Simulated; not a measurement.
Write the native input for the program that does the following.

```
Task                : single point
Functional          : PBE
Potentials or basis : built-in PAW
Cutoff              : 420 eV (not typed: the program's choice for these potentials)
k mesh              : 9 × 9 × 7
Occupations         : gaussian, width 0.023 eV
Spin                : no spin polarisation
```

The system is NbRh.

```
Rh Nb
1.0
     2.84200    0.00000    0.00000
     0.00000    2.84200    0.00000
     0.00000    0.00000    3.80900
Rh Nb
1 1
Direct
  0.50000 0.50000 0.50000
  0.00000 0.00000 0.00000
```

These files were run (other wordings do the same):

input.yaml

```yaml
crystal:
  lattice:
    - [2.842, 0.0, 0.0]
    - [0.0, 2.842, 0.0]
    - [0.0, 0.0, 3.809]
  atoms:
    - { symbol: Rh, position: [0.5, 0.5, 0.5] }
    - { symbol: Nb, position: [0.0, 0.0, 0.0] }
hamiltonian:
  xc: pbe
  pseudopotentials: { kind: paw }
kpoints:
  mp_grid: { grid: [9, 9, 7] }
scf:
  occupations: { method: gaussian, width: 0.023 }
output:
  forces: true
  stress: true
  eigenvalues: true
  write_density: true
  write_potential: true
  elf: true
  volumetric_format: npy
```

Potentials or basis: built-in PAW.

Command:

```console
$ dft run input.yaml --threads 2 --pin off --max-ram 5632MiB --backend cpu --events-out ev --progress --plain --runs-dir out
```

Results of the run:

The pressure is 7.2 GPa. The band gap on the k mesh is none (metal or under the smearing width).

It took 1.1 s on 2 threads of Arm Neoverse V2 (shared host), peak memory 0.32 GiB.
